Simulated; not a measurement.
# AlAs (F-43m): a series of runs, part 2 of 2

Earlier steps stand in the parts before.

**3. Elastic constants, LDA**

File input.yaml:

```yaml
crystal:
  lattice:
    - [0.0, 2.8304, 2.8304]
    - [2.8304, 0.0, 2.8304]
    - [2.8304, 2.8304, 0.0]
  atoms:
    - { symbol: As, position: [0.75, 0.75, 0.75] }
    - { symbol: Al, position: [0.0, 0.0, 0.0] }
hamiltonian:
  xc: lda
  pseudopotentials: { kind: paw }
kpoints:
  mp_grid: { grid: [6, 6, 6] }
scf:
  occupations: { method: fixed }
output:
  forces: true
  stress: true
elastic:
  mode: relaxed_ion
  stencil: two_point
```

Potentials or basis: built-in PAW.

Launch:

```bash
dft run input.yaml --threads 2 --pin off --max-ram 5632MiB --backend cpu --events-out ev --progress --plain --runs-dir out
```

The log of the run:

```text
Warning: RAYON_NUM_THREADS=2 ignored (pool sized by the plan → 2); use --threads N
Engine: dft, x86_64-unknown-linux-gnu
Pseudopotentials: kind: paw
Pseudopotential: As, paw, valence charge 15, recommended cutoff 420 eV (normal), As.paw
Pseudopotential: Al, paw, valence charge 3, recommended cutoff 420 eV (normal), Al.paw
Functional definition: SPW92
  exchange = slater_x
  correlation = pw_c
Crystal: 2 atoms, lattice volume = 45.350 Å³
Basis set: ecut = 420 eV, 893 PW (Γ)
Bands: 13, of which v1, the nominal top of the filled ones, is band 9 counted from 1 (8 counted from 0)
Symmetry: 24 space group operations
Space group: F-43m (ITA 216), of the structure as read, at distance tolerance 3.6e-5 Å
k-points: 16 of 216 (time reversal used)
Non-local potential: As, projectors of the file, l = 0: 2, l = 1: 2, l = 2: 3, l = 3: 1
Non-local potential: Al, projectors of the file, l = 0: 2, l = 1: 2, l = 2: 1
PAW form: soft (Blöchl's): semilocal exchange-correlation on the pseudo side does not see the compensation charge
PAW frozen core: As, regenerated for the run's functional, and the local potential with it (the file was generated under x = pbe(κ = 0.804, μ = 0.2195149727645171), c = pbe(β = 0.06672455060314922))
PAW frozen core: Al, regenerated for the run's functional, and the local potential with it (the file was generated under x = pbe(κ = 0.804, μ = 0.2195149727645171), c = pbe(β = 0.06672455060314922))
PAW one-centre angular grid: As, 590 points (default); XC on 64 Gauss nodes
PAW one-centre angular grid: Al, 110 points (default); XC on 64 Gauss nodes
Initial density: superposition of atomic densities (neutral atoms: chi_scale 0, normalization atom), corrected by the library's trained network
Initial wavefunctions: pseudopotential atomic-orbital guess
Functional: x = slater, c = lda
SCF iter   1: F=—  HF=-5287.476807 eV  |F-HF|=—  |Δ(HF+E_count)|=         —  Δρ=3.88e-3  dr2=3.52e-3  ethr=1.77e-3  ⟨swp⟩=4.7  Hψ=1073  notcnv=0  defer=25
preconditioner: auto → none  [insulator: Δε(μ)=1.341 eV  Ē_g=9.854 eV  n_scr=14 (ndim 8)  ℏωp=15.6 eV  f_vac=0.006  ε∞_Penn≈3.5]
SCF iter   2: F=—  HF=-5287.475769 eV  |F-HF|=—  |Δ(HF+E_count)|=   1.04e-3  Δρ=1.95e-3  dr2=7.99e-4  ethr=1.95e-5  ⟨swp⟩=2.1  Hψ=382  notcnv=0  defer=27
SCF iter   3: F=—  HF=-5287.475660 eV  |F-HF|=—  |Δ(HF+E_count)|=   1.09e-4  Δρ=1.47e-4  dr2=1.21e-5  ethr=4.44e-6  ⟨swp⟩=2.1  Hψ=247  notcnv=0  defer=24
SCF iter   4: F=—  HF=-5287.475656 eV  |F-HF|=—  |Δ(HF+E_count)|=   4.47e-6  Δρ=1.89e-5  dr2=1.45e-7  ethr=6.72e-8  ⟨swp⟩=2.0  Hψ=347  notcnv=0
SCF iter   5: F=—  HF=-5287.475656 eV  |F-HF|=—  |Δ(HF+E_count)|=   3.35e-7  Δρ=8.57e-6  dr2=1.48e-8  ethr=8.03e-10  ⟨swp⟩=2.2  Hψ=341  notcnv=0
SCF iter   6: F=—  HF=-5287.475656 eV  |F-HF|=—  |Δ(HF+E_count)|=  1.55e-10  Δρ=5.46e-7  dr2=1.52e-10  ethr=8.20e-11  ⟨swp⟩=1.0  Hψ=208  notcnv=0
SCF iter   7: F=—  HF=-5287.475656 eV  |F-HF|=—  |Δ(HF+E_count)|=  4.73e-11  Δρ=1.33e-7  dr2=5.60e-12  ethr=8.44e-13 (applied; sched 1.00e-12)  ⟨swp⟩=2.0  Hψ=352  notcnv=0
SCF iter   8: F=—  HF=-5287.475656 eV  |F-HF|=—  |Δ(HF+E_count)|=  9.09e-12  Δρ=3.43e-8  dr2=3.35e-13  ethr=3.11e-14 (applied; sched 1.00e-12)  ⟨swp⟩=2.0  Hψ=352  notcnv=0
SCF iter   9: F=-5287.475656 eV  HF=-5287.475656 eV  |F-HF|=9.09e-13  |Δ(HF+E_count)|=    0.00e0  Δρ=5.74e-9  dr2=5.17e-15  ethr=1.00e-12  ⟨swp⟩=5.2  Hψ=910  notcnv=0
SCF 1 converged in 9 iterations: F = -5287.475656 eV  dr2 = 5.17e-15
Crystal: 2 atoms, lattice volume = 45.259 Å³
Symmetry: 8 space group operations
k-points: 30 of 216 (time reversal used)
Initial density: handed on by an earlier stage of this run
Initial wavefunctions: those handed on with the density
[... 69 lines left out ...]
iter 1 solved again at ethr=6.16e-9 eV; its pass at ethr=3.10e-3 eV (dr2=1.11e-6 eV) is discarded
SCF iter   1: F=—  HF=-5287.475622 eV  |F-HF|=—  |Δ(HF+E_count)|=         —  Δρ=5.76e-5  dr2=1.18e-6  ethr=6.16e-9  ⟨swp⟩=2.0  Hψ=3160  notcnv=0
SCF iter   2: F=—  HF=-5287.475621 eV  |F-HF|=—  |Δ(HF+E_count)|=   2.64e-7  Δρ=2.61e-5  dr2=1.68e-7  ethr=6.16e-9  ⟨swp⟩=1.9  Hψ=724  notcnv=0
SCF iter   3: F=—  HF=-5287.475621 eV  |F-HF|=—  |Δ(HF+E_count)|=   2.19e-8  Δρ=4.70e-6  dr2=5.20e-9  ethr=9.34e-10  ⟨swp⟩=1.0  Hψ=598  notcnv=0
SCF iter   4: F=—  HF=-5287.475621 eV  |F-HF|=—  |Δ(HF+E_count)|=  9.09e-13  Δρ=5.55e-7  dr2=6.13e-11  ethr=2.89e-11  ⟨swp⟩=2.0  Hψ=737  notcnv=0
SCF iter   5: F=—  HF=-5287.475621 eV  |F-HF|=—  |Δ(HF+E_count)|=  2.73e-12  Δρ=9.21e-8  dr2=4.15e-12  ethr=3.40e-13 (applied; sched 1.00e-12)  ⟨swp⟩=2.0  Hψ=778  notcnv=0
SCF iter   6: F=-5287.475621 eV  HF=-5287.475621 eV  |F-HF|=1.82e-12  |Δ(HF+E_count)|=  2.73e-12  Δρ=1.27e-8  dr2=7.97e-14  ethr=1.00e-12  ⟨swp⟩=3.1  Hψ=2340  notcnv=0
SCF 9 converged in 6 iterations: F = -5287.475621 eV  dr2 = 7.97e-14
relax step   2: F+E_penalty+E_count = -5287.47562127 eV  Δ(F+E_penalty+E_count) = -1.196e-5 eV  max|allowed force component| = 6.454e-9 eV/Å  Δτ_max = 0.0008 Å  (6 SCF iters, accepted)
iter 1 solved again at ethr=1.00e-12 eV; its pass at ethr=3.10e-3 eV (dr2=9.63e-14 eV) is discarded
SCF iter   1: F=—  HF=-5287.475621 eV  |F-HF|=—  |Δ(HF+E_count)|=         —  Δρ=1.27e-8  dr2=7.98e-14  ethr=1.00e-12  ⟨swp⟩=1.0  Hψ=3035  notcnv=0
SCF iter   2: F=-5287.475621 eV  HF=-5287.475621 eV  |F-HF|=9.09e-13  |Δ(HF+E_count)|=  9.09e-13  Δρ=5.20e-9  dr2=7.41e-15  ethr=1.00e-12  ⟨swp⟩=4.0  Hψ=1792  notcnv=0
SCF 10 converged in 2 iterations: F = -5287.475621 eV  dr2 = 7.41e-15
SCF converged after 9 iterations
Free energy (F): -5287.475656 eV
Harris-Foulkes:  -5287.475656 eV  (|F-HF|=9.09e-13)
Internal energy: -5287.475656 eV  (E = F + TS)
E sigma→0 (E₀):  -5287.475656 eV
Fermi energy:    6.126677 eV
--- Per-component energies (eV) ---
  E_band       = -272.308991
  E_kinetic    = 127.364420
  E_local      = -2122.674203  (includes V_loc(G=0)·N_el)
  E_nonlocal   = -654.141362
  E_hartree    = 1132.048760
  E_xc         = -118.396538
  E_vxc        = -109.058505  (∫ρ·V_xc dr)
  E_paw        = -2197.471627  (= ΣΔE_a)
  E_vpaw       = 222.103131  (= ΣTr[D̂ρ^β])
  E_aug_tail   = 0.000005  (compensation charges beyond the density's cutoff)
  E_ewald      = -1456.336059
  E_core_change = 2.130947  (= ΣΔE_core)
  E_smearing   = -0.000000  (= −TS)
  E_closure    = 0.000000  (closes the sum)
  Σ components = -5287.475656   (vs F -5287.475656, Δ=0.00e0)
--- Forces (eV/Å), atoms counted from 1 ---
  atom   1  As     0.00000000    -0.00000000    -0.00000000
  atom   2  Al    -0.00000000     0.00000000    -0.00000000
  max |Σ_I F_I| component: 1.56e-16 eV/Å
--- Stress (GPa, compression-positive) ---
       -1.216657      -0.000000      -0.000000
        0.000000      -1.216657       0.000000
       -0.000000       0.000000      -1.216657
  P = ⅓ Tr σ = -1.2167 GPa (-12.167 kbar)
--- Band table (eV; the first three rows and the last of 16) ---
  k-point 0: bands = ["-28.3886", "-28.3886", "-28.3886", "-28.3777", "-28.3777", "-5.7833", "6.1267", "6.1267", "6.1267", "7.9732", "10.3891", "10.3891", "10.3891"]
  k-point 1: bands = ["-28.3885", "-28.3884", "-28.3884", "-28.3777", "-28.3777", "-5.5170", "3.9968", "5.8651", "5.8651", "8.8151", "10.8216", "10.8216", "11.2226"]
  k-point 2: bands = ["-28.3884", "-28.3879", "-28.3879", "-28.3776", "-28.3776", "-4.8444", "1.6115", "5.4672", "5.4672", "8.3690", "10.9571", "10.9571", "13.4798"]
  k-point 15: bands = ["-28.3888", "-28.3874", "-28.3867", "-28.3780", "-28.3771", "-3.8142", "0.9288", "3.1817", "3.4325", "9.2190", "10.1659", "13.1608", "13.8765"]
--- Elastic constants: 2 strain directions × 2 members + reference (group order 24) ---
  dense FFT box of the reference and of every strained cell: 27×27×27
  strains applied: 11, 23; error gains: componentwise 1.00 (the most a stress slope's error grows in a printed constant), spectral 1.73 (1 for all six strains in a standard setting)
  C = ∂σ_k/∂η_j (tension-positive GPa; Voigt order 11 22 33 23 13 12):
       108.171     51.687     51.687      0.000     -0.000     -0.000
        51.687    108.171     51.687      0.000      0.000      0.000
        51.687     51.687    108.171      0.000      0.000      0.000
         0.000     -0.000     -0.000     53.370      0.000     -0.000
        -0.000     -0.000     -0.000      0.000     53.370      0.000
         0.000     -0.000      0.000     -0.000      0.000     53.370
  reference stress σ⁰ (GPa):      1.217      1.217      1.217     -0.000      0.000      0.000
  C* (energy form; C + prestress term) asymmetry max|C*_kj − C*_jk| = 1.421e-14 GPa — a small one proves nothing (zero by symmetry where the batch's group is 432, −43m or m−3m); a large one is finite-difference/SCF noise where every solve meets its electron count
  moduli (Voigt/Reuss/Hill, GPa): K = 70.51/70.51/70.51   G = 43.32/39.36/41.34   E = 103.75   ν = 0.255
  mechanically stable: yes (min eigenvalue of sym C = 53.37 GPa)
  strain η (Voigt 11):  stress-route row diagonal C_11 = 108.17 GPa, energy-path curvature d²(F+E_count+ΔE)/dδ²/Ω₀ = 108.20 GPa
         δ    σ_11 (GPa)             F (eV)   n_scf  n_hpsi   n_pw
    -2.000e-3       1.0000       -5287.4762752       7    6648    903   relax 0 steps, max|allowed force component| 3.47e-18 eV/Å
     2.000e-3       1.4327       -5287.4749012       5    5541    911   relax 0 steps, max|allowed force component| 8.89e-17 eV/Å
  strain η (Voigt 23):  stress-route row diagonal C_44 = 53.37 GPa, energy-path curvature d²(F+E_count+ΔE)/dδ²/Ω₀ = 52.78 GPa
         δ    σ_23 (GPa)             F (eV)   n_scf  n_hpsi   n_pw
    -2.000e-3      -0.1067       -5287.4756213       2    5271    909   relax 3 steps, max|allowed force component| 2.96e-9 eV/Å
     2.000e-3       0.1067       -5287.4756213       2    5271    909   relax 2 steps, max|allowed force component| 6.45e-9 eV/Å
```

elastic_members.tsv:

```text
# convention: tension-positive GPa; Voigt order 11 22 33 23 13 12; engineering shear strains; stresses and constants hold the Pulay correction, whose part of sigma0, of c and of each member's stress the lines and columns named pulay_correction_..._gpa give (of c_energy it is that of c and, on the columns of strains 1 to 3, that of sigma0; of a layer's constants it is that of c in the plane, times a tenth of its plane spacing in ang); where a line pulay_correction_withheld stands none holds it
[... 10 lines left out ...]
3	2.0000000000e-3	1.2166927719e0	1.2164810353e0	1.2164810353e0	1.0674210760e-1	1.1965548921e-15	3.7439588459e-16	-5.2874756213e3	-5.2874756213e3	2	5271	909	2	6.4543225029e-9	0.0000000000e0	-3.2735278996e-2	-3.2858588008e-2	-3.2858588008e-2	2.7449256326e-4	1.8999349548e-18	-3.6471965651e-18	1.9295146550e-5	0.0000000000e0
```

Run time: 29 s. Hardware: 2 threads of Intel Xeon at 2.50GHz (Skylake/Cascade Lake), shared host; peak memory 0.36 GiB.

What came out:

```yaml
Free_energy: -5287.4757 eV
Pressure: -1.2 GPa
Band_gap_on_the_k_mesh: 1.35 eV, indirect (least direct gap 1.85 eV)
Elastic_constants_C11_C12_C44: 108, 52, 53 GPa
Voigt_bulk_modulus: 71 GPa
```

Elastic tensor in Voigt notation (GPa, in the Cartesian axes of the cell as first typed):
```
108  52  52   0   0   0
 52 108  52   0   0   0
 52  52 108   0   0   0
  0   0   0  53   0   0
  0   0   0   0  53   0
  0   0   0   0   0  53
```

Caveat: the PAW data sets come from PBE, with cores solved anew for the run's functional, which leaves a small shift of forces and pressure. A hybrid or GW would open this gap; LDA tends to underestimate it.

**4. Band structure, r2SCAN, spin-orbit coupling, no magnetisation**

File input.yaml:

```yaml
crystal:
  lattice:
    - [0.0, 2.8304, 2.8304]
    - [2.8304, 0.0, 2.8304]
    - [2.8304, 2.8304, 0.0]
  atoms:
    - { symbol: As, position: [0.75, 0.75, 0.75] }
    - { symbol: Al, position: [0.0, 0.0, 0.0] }
hamiltonian:
  xc: r2scan
  pseudopotentials: { kind: paw_fr }
magnetization:
  noncollinear: true
  spin_orbit: true
kpoints:
  mp_grid: { grid: [6, 6, 6] }
  band_path:
    path:
      - [[0.0, 0.0, 0.0], [0.5, 0.0, 0.5], [0.5, 0.25, 0.75], [0.375, 0.375, 0.75], [0.0, 0.0, 0.0], [0.5, 0.5, 0.5], [0.625, 0.25, 0.625], [0.5, 0.25, 0.75], [0.5, 0.5, 0.5], [0.375, 0.375, 0.75]]
      - [[0.625, 0.25, 0.625], [0.5, 0.0, 0.5]]
    npoints: 14
scf:
  occupations: { method: fermi_dirac, width: 0.05 }
  n_extra_bands: 6
output:
  forces: true
  stress: true
  eigenvalues: true
  fatbands: true
```

Launch:

```bash
dft run input.yaml --threads 2 --pin off --max-ram 5632MiB --backend cpu --events-out ev --progress --plain --runs-dir out
```

It took 45 s on 2 threads of Intel Xeon at 2.50GHz (Skylake/Cascade Lake), shared host; peak memory 0.57 GiB.

The run converged. Its results:

```yaml
Free_energy: -5403.0797 eV
Pressure: 0.7 GPa
Band_gap_on_the_k_mesh: 1.70 eV, indirect (least direct gap 2.61 eV)
Band_gap_along_the_path: 1.70 eV, indirect (least direct gap 2.61 eV)
```

Levels at the corners of the path, in eV from the valence-band top:
```csv
point,band 15,band 16,band 17,band 18,band 19,band 20,band 21,band 22
Γ,0.00,0.00,0.00,0.00,2.61,2.61,4.61,4.61
X,-2.40,-2.40,-2.28,-2.28,1.70,1.70,2.60,2.60
W,-3.43,-3.31,-2.97,-2.97,4.63,4.63,6.04,6.14
K,-3.64,-3.55,-1.95,-1.95,2.53,2.54,5.32,5.38
Γ,0.00,0.00,0.00,0.00,2.61,2.61,4.61,4.61
L,-1.04,-1.04,-0.86,-0.86,2.56,2.56,5.01,5.01
U,-3.64,-3.55,-1.95,-1.95,2.53,2.54,5.32,5.38
W,-3.43,-3.31,-2.97,-2.97,4.63,4.63,6.04,6.14
L,-1.04,-1.04,-0.86,-0.86,2.56,2.56,5.01,5.01
K,-3.64,-3.55,-1.95,-1.95,2.53,2.54,5.32,5.38
U,-3.64,-3.55,-1.95,-1.95,2.53,2.54,5.32,5.38
X,-2.40,-2.40,-2.28,-2.28,1.70,1.70,2.60,2.60
```

Caveat: the PAW data sets come from PBE, with cores solved anew for the run's functional, which leaves a small shift of forces and pressure.

**5. Overview**

```tsv
task	level	spin	cutoff (eV)	smearing	q mesh	points for each segment of the path	atoms under strain	gap on the mesh (eV)	pressure (GPa)
phonons	LDA	off	420	fixed	2 × 2 × 2	8	-	1.35	-
elastic constants	LDA	off	420	fixed	-	-	relaxed	1.35	-1.2
band structure	r2SCAN	SOC, no magnetisation	500	fermi-dirac 0.05 eV	-	14	-	1.70	0.7
```

Alike in all rows: potentials or basis built-in PAW; cell as given; k mesh 6 × 6 × 6.

Caveats: the PAW data sets come from PBE, with cores solved anew for the run's functional, which leaves a small shift of forces and pressure.

Total energies depend on the potentials used, so only differences within one code and one set of settings carry meaning.

**6. Comparison with measurements**

Step 2. Measured high-frequency dielectric constant of AlAs: 8.16 (a printed reference work, textbook). This calculation gives 9.55 (+17.0 %).
